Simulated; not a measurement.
Phonon spectrum of BaRuO3

Level of theory: DFT PBE, scalar-relativistic, plane waves, PAW. Settings: 420 eV plane-wave cutoff, Γ-centred 10×10×10 mesh, Gaussian smearing of 0.20 eV. Collinear spin, site moments 0.0, 1.0, 0.2, 0.2, 0.2 μB. Phonons by linear response, acoustic sum rule imposed.

Relaxed structure:
```xyz
5
Lattice="4.0377 0.0000 0.0000 0.0000 4.0377 0.0000 0.0000 0.0000 4.0377" Properties=species:S:1:pos:R:3 pbc="T T T"
Ba    0.0000    0.0000    0.0000
Ru    2.0189    2.0189    2.0189
O     2.0189    2.0189    0.0000
O     2.0189    0.0000    2.0189
O     0.0000    2.0189    2.0189
```

It was relaxed at this level from a Materials Project cell. In a metal, frequencies and elastic constants depend on the k mesh and the smearing, soft modes and shear constants most. Some empty bands missed the eigensolver's threshold. Spin–orbit coupling is left out, which matters for heavy elements. The q mesh is coarse, so values between its points are rough.

Force constants from linear response on a 2×2×2 q mesh.

Path: Γ–X–M–Γ–R–X | R–M. Only the points of the 2×2×2 mesh were computed; the rest is interpolation, which is rough on so few points. At q = (-0.500, -0.500, -0.500) a computed mode is imaginary, 55i cm⁻¹, so the cell is unstable at this level. Distance along the path (Å⁻¹), then the branches (cm⁻¹, negative for imaginary):
```
0.000  0 0 0 131 131 131 211 211 211 213 213 213 459 459 459
0.195  36 36 64 132 132 144 213 213 215 215 218 236 458 458 473
0.389  67 67 104 135 135 177 217 217 220 220 231 287 455 455 505
0.584  85 85 124 140 140 204 220 220 226 226 243 329 452 452 538
0.778  91 91 131 143 143 214 221 221 229 229 248 345 451 451 552
0.973  90 91 119 149 168 186 221 223 230 236 267 343 449 467 554
1.167  88 91 109 140 164 201 225 228 233 252 280 342 445 506 557
1.362  72 91 102 106 179 219 225 233 235 270 279 349 441 546 560
1.556  51 91 100 100 185 224 224 236 236 277 277 352 439 561 562
1.831  80 91 104 116 173 218 221 232 234 268 275 343 443 544 545
2.106  79 83 108 148 164 185 200 224 226 249 264 307 450 506 506
2.381  50 54 84 134 141 151 205 215 216 226 232 247 457 471 472
2.656  0 0 0 131 131 131 211 211 211 213 213 213 459 459 459
2.993  62 62 94 142 151 151 200 216 216 243 243 250 470 470 472
3.330  94 94 98 155 166 166 208 225 225 288 288 304 504 504 510
3.667  72 90 90 106 114 114 250 250 250 306 306 314 542 542 558
4.004  -55 -55 -55 117 117 117 261 261 261 309 309 309 559 559 580
4.279  39 64 83 109 113 115 251 252 259 303 309 316 542 550 569
4.554  90 101 108 124 148 161 224 226 252 282 303 329 502 510 560
4.829  87 95 114 162 179 180 193 224 238 249 279 340 464 467 555
5.104  91 91 131 143 143 214 221 221 229 229 248 345 451 451 552
5.202  -53 -41 -41 116 116 116 259 261 261 308 308 311 556 559 578
5.396  -36 92 92 110 112 112 242 259 259 303 303 323 527 560 571
5.591  29 100 106 106 160 160 214 255 255 292 292 340 480 561 565
5.785  49 92 101 101 189 210 210 244 244 279 279 351 444 561 562
```

Time and hardware: the PBE phonon run behind this needed 26 min of wall time on one thread of Intel Xeon 6975P-C (Granite Rapids), with a peak memory of 1.9 GiB. Launch command: `dft run input.yaml --threads 1 --pin off --max-ram 2560MiB --backend cpu --events-out ev --progress --plain --runs-dir out`. The host was shared, so the time is rough. The program was a development build.
